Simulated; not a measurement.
**PdTe2 (Te2Pd-type): one cell under locks on the spin**

What does it cost to force the spins of PdTe2 (Te2Pd-type) into other sizes and orders? Cell and atoms stay fixed.

The COD entry's cell or inner coordinates are ideal or old and differ from later refinements, so a difference from it is no clean test against experiment.

Computed with an electronic-structure code (DFT PBEsol without U, plane waves, PAW, unless a step's input says otherwise).

## Step 1: The structure to begin with

It takes space group P-3m1 (No. 164, trigonal). Conventional cell: a = 4.028 Å, b = 4.028 Å, c = 5.118 Å, α = 90.00°, β = 90.00°, γ = 120.00°. Around Te (site symmetry 3m) lie 3 Pd at 2.65 Å. Pd (site symmetry -3m) is surrounded by 6 Te at 2.65 Å.

Coordinates:

```
CELL_PARAMETERS angstrom
4.02800 0.00000 0.00000
-2.01400 3.48835 0.00000
0.00000 0.00000 5.11800
ATOMIC_POSITIONS crystal
Te 0.33333 0.66667 0.25000
Te 0.66667 0.33333 0.75000
Pd 0.00000 0.00000 0.00000
```

The runs: ferromagnetic start, free, symmetry kept, no search; ferromagnetic start, free, default search; site moments held (series factor 0.8; the input gives the size); total moment locked, 4.00 μB per cell; no spin polarisation; total moment locked, 3.60 μB per cell.

## Step 2: Ferromagnetic start, free, symmetry kept, no search

input.yaml

```yaml
crystal:
  lattice:
    - [4.02799991, 0.0, 0.0]
    - [-2.01399995, 3.48835025, 0.0]
    - [0.0, 0.0, 5.11800006]
  atoms:
    - { symbol: Te, position: [0.3333333333, 0.6666666667, 0.25] }
    - { symbol: Te, position: [0.6666666667, 0.3333333333, 0.75] }
    - { symbol: Pd, position: [0.0, 0.0, 0.0], spin: 4.0 }
basis:
  ecutwfc: 420
  ecutrho_ratio: 4
kpoints:
  mp_grid: { grid: [6, 6, 4] }
hamiltonian:
  xc: pbesol
scf:
  occupations: { method: gaussian, width: 0.05 }
  lower_state_search: "off"
  max_iter: 150
output:
  forces: true
  stress: true
  eigenvalues: true
  populations: true
  hubbard: { sites: [{ site: 2, l: d }] }
magnetization:
  spin_polarized: true
```

Started as:

```
> dft run input.yaml --threads 2 --pin off --max-ram 3072MiB --backend cpu --events-out ev --progress --plain --runs-dir out
```

The program printed, shortened:

```text
Warning: RAYON_NUM_THREADS=2 ignored (pool sized by the plan → 2); use --threads N
[...]
Pseudopotentials: kind: paw
Pseudopotential: Te, paw, valence charge 16, recommended cutoff 420 eV (normal), Te.paw
Pseudopotential: Pd, paw, valence charge 18, recommended cutoff 420 eV (normal), Pd.paw
Functional definition: PBEsol
[...]
Crystal: 3 atoms, lattice volume = 71.913 Å³
Basis set: ecut = 420 eV, 1409 PW (Γ), exchange–correlation on 54×54×72 points (8 copies of the dense FFT grid, shifted against one another)
Bands: 33, of which v1, the nominal top of the filled ones, is band 25 counted from 1 (24 counted from 0)
Symmetry: 12 space group operations
Space group: P-3m1 (ITA 164), of the structure as read, at distance tolerance 4.2e-5 Å
Magnetic group: BNS 164.85 (UNI 1315), of the structure as read, at distance tolerance 4.2e-5 Å
k-points: 24 of 144
[...]
Starting moments: Σ|m| = 4 μB on 1 of 3 sites
[...]
SCF iter   1: F=—  HF=-20712.048135 eV  |F-HF|=—  |Δ(HF+E_count)|=         —  Δρ=1.72e-1 (↑1.72e-1 ↓4.81e-2)  dr2=2.48e1  dr2_m=6.84e0  M=0.543 μB ∫|m|=1.276 μB  β_m=0.30  ethr=3.10e-3  ⟨swp⟩=8.1  Hψ=7367  notcnv=0  defer=2
[...]
spin=Collinear: Resta preconditioning applied to the charge; magnetization (m = ρ↑ − ρ↓) channel mixes plain (no charge-response kernel on spin).
[...]
spin=Collinear: Kerker preconditioning applied to the charge; magnetization (m = ρ↑ − ρ↓) channel mixes plain (no charge-response kernel on spin).
[...]
WARN: the starting moments were not kept: the SCF closed with an absolute magnetisation of 6.9e-7 μB, where they sum to 4 μB in size (1 site). That is at most 0.1 of that sum. Measured as dr2_m measures the in/out step, that magnetisation stands 3.7e-14 eV from none, at or under the [...]
SCF converged after 15 iterations
Magnetization: -0.0000 μB (25.0000 up, 25.0000 down)
Absolute magnetization: 0.0000 μB (∫|ρ↑−ρ↓|, with the PAW one-centre terms)
Spin contamination: 0.0000 ħ² per cell (⟨S²⟩ above its minimum at these occupations)
Per-site moments (μB) at R_I (Å): [(-7.676887252629618e-8, 1.0949044140209134), (-7.676887241661747e-8, 1.0949044140209134), (5.3296571912155953e-8, 1.0949044140209134)]
Free energy (F): -20710.707309 eV
[...]
E sigma→0 (E₀):  -20710.706538 eV
Entropy (-TS):   -0.001544 eV (-0.515 meV/atom)
Fermi energy:    13.188263 eV
[...]
--- Forces (eV/Å), atoms counted from 1 ---
  atom   1  Te     0.00000000    -0.00000000     0.79960750
  atom   2  Te    -0.00000000     0.00000000    -0.79960750
  atom   3  Pd     0.00000000     0.00000000     0.00000000
[...]
--- Stress (GPa, compression-positive) ---
        3.218174       0.000000       0.000000
        0.000000       3.218174      -0.000000
        0.000000      -0.000000       2.361779
  P = ⅓ Tr σ = 2.9327 GPa (29.327 kbar)
--- Band table (eV; the first three rows and the last of 48) ---
[...]
--- Löwdin populations: 3 sites ---
  site symbol       q [e]    m [muB]
     0     Te     16.2317    -0.0000
     1     Te     16.2317    -0.0000
     2     Pd     17.2116     0.0000
  spilling = 0.006502 (of n_electrons = 50.000000)
--- Occupation matrices: 1 shell (Löwdin-built; ε = 2.00e-2, provisional) ---
  Pd2 d_4D: site group D3d (-3m)
  Pd2 d_4D up     Tr n = 4.6083  λ = 0.830 0.830 0.981 0.983 0.983  [2× xz 0.30 Eg(1.00) | 3× z2 0.33 Eg(0.67)]
  Pd2 d_4D dn     Tr n = 4.6083  λ = 0.830 0.830 0.981 0.983 0.983  [2× xz 0.30 Eg(1.00) | 3× z2 0.33 Eg(0.67)]
  Tr n, λ and their labels are of the run-group-symmetrised matrices; stabiliser: 24 of 24 elements of G0×{1,Θ} (closed), max defect 5.3e-8 at τ = 4.2e-3
```

Wall time 5.9 s (2 threads of Arm Neoverse V1, shared host); peak memory 0.4 GiB.

Result: no gap, pressure 2.9 GPa, no moment over 0.05 μB in any sphere, largest force component 0.80 eV/Å, 12 symmetry operations imposed.

The shells' filling, with natural orbitals sorted by occupation:

```tsv
shell	channel	electrons	over 0.8	0.2 to 0.8	under 0.2
Pd 4d (atom 3)	up	4.61	5	0	0
Pd 4d (atom 3)	down	4.61	5	0	0
```

## Step 3: Ferromagnetic start, free, default search

input.yaml: that of step 2 with these lines changed.

```diff
@@ -18,4 +18,2 @@
   occupations: { method: gaussian, width: 0.05 }
-  lower_state_search: "off"
-  max_iter: 150
 output:
```

Started as:

```
> dft run input.yaml --threads 2 --pin off --max-ram 3072MiB --backend cpu --events-out ev --progress --plain --runs-dir out
```

The program printed, shortened:

```text
Warning: RAYON_NUM_THREADS=2 ignored (pool sized by the plan → 2); use --threads N
[...]
[... 4 set-up lines as earlier in the session ...]
[...]
Crystal: 3 atoms, lattice volume = 71.913 Å³
Basis set: ecut = 420 eV, 1409 PW (Γ), exchange–correlation on 54×54×72 points (8 copies of the dense FFT grid, shifted against one another)
Bands: 33, of which v1, the nominal top of the filled ones, is band 25 counted from 1 (24 counted from 0)
[... 2 set-up lines as earlier in the session ...]
Magnetic group: BNS 164.85 (UNI 1315), of the structure as read, at distance tolerance 4.2e-5 Å
k-points: 24 of 144
[...]
Starting moments: Σ|m| = 4 μB on 1 of 3 sites
[...]
WARN: the starting moments were not kept: the SCF closed with an absolute magnetisation of 7.6e-7 μB, where they sum to 4 μB in size (1 site). That is at most 0.1 of that sum. Measured as dr2_m measures the in/out step, that magnetisation stands 4.7e-14 eV from none, at or under the [...]
Fermi energy:    13.188263 eV
[...]
--- Forces (eV/Å), atoms counted from 1 ---
  atom   1  Te     0.00000000    -0.00000000     0.79960401
  atom   2  Te    -0.00000000     0.00000000    -0.79960401
  atom   3  Pd     0.00000000    -0.00000000     0.00000000
[...]
--- Stress (GPa, compression-positive) ---
        3.218179       0.000000       0.000000
        0.000000       3.218179      -0.000000
        0.000000      -0.000000       2.361794
  P = ⅓ Tr σ = 2.9327 GPa (29.327 kbar)
--- Band table (eV; the first three rows and the last of 48) ---
[...]
--- Löwdin populations: 3 sites ---
  site symbol       q [e]    m [muB]
     0     Te     16.2317    -0.0000
     1     Te     16.2317    -0.0000
     2     Pd     17.2116     0.0000
  spilling = 0.006502 (of n_electrons = 50.000000)
--- Occupation matrices: 1 shell (Löwdin-built; ε = 2.00e-2, provisional) ---
  Pd2 d_4D: site group D3d (-3m)
  Pd2 d_4D up     Tr n = 4.6083  λ = 0.830 0.830 0.981 0.983 0.983  [2× xz 0.30 Eg(1.00) | 3× z2 0.33 Eg(0.67)]
  Pd2 d_4D dn     Tr n = 4.6083  λ = 0.830 0.830 0.981 0.983 0.983  [2× xz 0.30 Eg(1.00) | 3× z2 0.33 Eg(0.67)]
  Tr n, λ and their labels are of the run-group-symmetrised matrices; stabiliser: 24 of 24 elements of G0×{1,Θ} (closed), max defect 6.5e-8 at τ = 4.2e-3
```

Wall time 5.6 s (2 threads of Arm Neoverse V1, shared host); peak memory 0.4 GiB.

Result: no gap, pressure 2.9 GPa, no moment over 0.05 μB in any sphere, largest force component 0.80 eV/Å, 12 symmetry operations imposed.

How the shells are filled (orbitals counted by the eigenvalues of the occupation matrices):

```tsv
shell	channel	electrons	over 0.8	0.2 to 0.8	under 0.2
Pd 4d (atom 3)	up	4.61	5	0	0
Pd 4d (atom 3)	down	4.61	5	0	0
```

## Step 4: Site moments held (series factor 0.8; the input gives the size)

input.yaml: that of step 3 with these lines changed.

```diff
@@ -8,3 +8,3 @@
     - { symbol: Te, position: [0.6666666667, 0.3333333333, 0.75] }
-    - { symbol: Pd, position: [0.0, 0.0, 0.0], spin: 4.0 }
+    - { symbol: Pd, position: [0.0, 0.0, 0.0], spin: 3.2 }
 basis:
@@ -18,2 +18,4 @@
   occupations: { method: gaussian, width: 0.05 }
+  lower_state_search: "off"
+  max_iter: 150
 output:
@@ -26 +28,2 @@
   spin_polarized: true
+  spin_locking: { lock_spins: true }
```

The lock stays on to the end, so the result is a constrained state.

Started as:

```
> dft run input.yaml --threads 2 --pin off --max-ram 3072MiB --backend cpu --events-out ev --progress --plain --runs-dir out
```

The program printed, shortened:

```text
Warning: output.stress: scf.convergence.dr2_threshold = 1e-7 eV (the SCF's general default) is looser than the 3e-10 eV advised for a printed stress (1e-10 eV for each atom of the cell: 3). What an SCF threshold leaves in a stress goes as its square root, and in the free energy as the [...]
Warning: output.stress: the lock of the moments that magnetization.spin_locking holds to the close lets an SCF meet its threshold on dr2 anywhere within the lock's freeze window, and the stress can move with the moments there: no threshold on dr2 bounds that. The window is the square root [...]
Warning: RAYON_NUM_THREADS=2 ignored (pool sized by the plan → 2); use --threads N
[...]
[... 4 set-up lines as earlier in the session ...]
[...]
Crystal: 3 atoms, lattice volume = 71.913 Å³
Basis set: ecut = 420 eV, 1409 PW (Γ), exchange–correlation on 54×54×72 points (8 copies of the dense FFT grid, shifted against one another)
[...]
Free energy (F): -20698.273836 eV
[...]
E sigma→0 (E₀):  -20698.272097 eV
Entropy (-TS):   -0.003478 eV (-1.159 meV/atom)
Fermi energy:    13.850763 eV
[...]
--- Forces (eV/Å), atoms counted from 1 ---
  atom   1  Te     0.00000000    -0.00000000     3.15934770
  atom   2  Te    -0.00000000     0.00000000    -3.15934770
  atom   3  Pd     0.00000000     0.00000000     0.00000000
[...]
--- Stress (GPa, compression-positive) ---
       19.851856      -0.000000       0.000000
       -0.000000      19.851856      -0.000000
        0.000000      -0.000000      19.130134
  P = ⅓ Tr σ = 19.6113 GPa (196.113 kbar)
--- Band table (eV; the first three rows and the last of 48) ---
[...]
--- Löwdin populations: 3 sites ---
  site symbol       q [e]    m [muB]
     0     Te     16.6437     0.1325
     1     Te     16.6437     0.1325
     2     Pd     15.6888     2.0913
  spilling = 0.020477 (of n_electrons = 50.000000)
--- Occupation matrices: 1 shell (Löwdin-built; ε = 2.00e-2, provisional) ---
  Pd2 d_4D: site group D3d (-3m)
  Pd2 d_4D up     Tr n = 4.8995  λ = 0.973 0.976 0.976 0.987 0.987  [5× z2 0.20 Eg(0.80)]
  Pd2 d_4D dn     Tr n = 2.8022  λ = 0.474 0.474 0.608 0.623 0.623  [2× xz 0.30 Eg(1.00) | 3× z2 0.33 Eg(0.67)]
  Tr n, λ and their labels are of the run-group-symmetrised matrices; stabiliser: 12 of 24 elements of G0×{1,Θ} (closed), max defect 4.0e-15 at τ = 4.2e-3
```

Wall time 13 s (2 threads of Arm Neoverse V1, shared host); peak memory 0.4 GiB.

Result: no gap, pressure 19.6 GPa, moments in spheres Te -0.06; Pd 3.20 μB, largest force component 3.16 eV/Å, 12 symmetry operations imposed.

The shells' filling, with natural orbitals sorted by occupation:

```tsv
shell	channel	electrons	over 0.8	0.2 to 0.8	under 0.2
Pd 4d (atom 3)	up	4.90	5	0	0
Pd 4d (atom 3)	down	2.80	0	5	0
```

(Continued in part 2 of 2.)
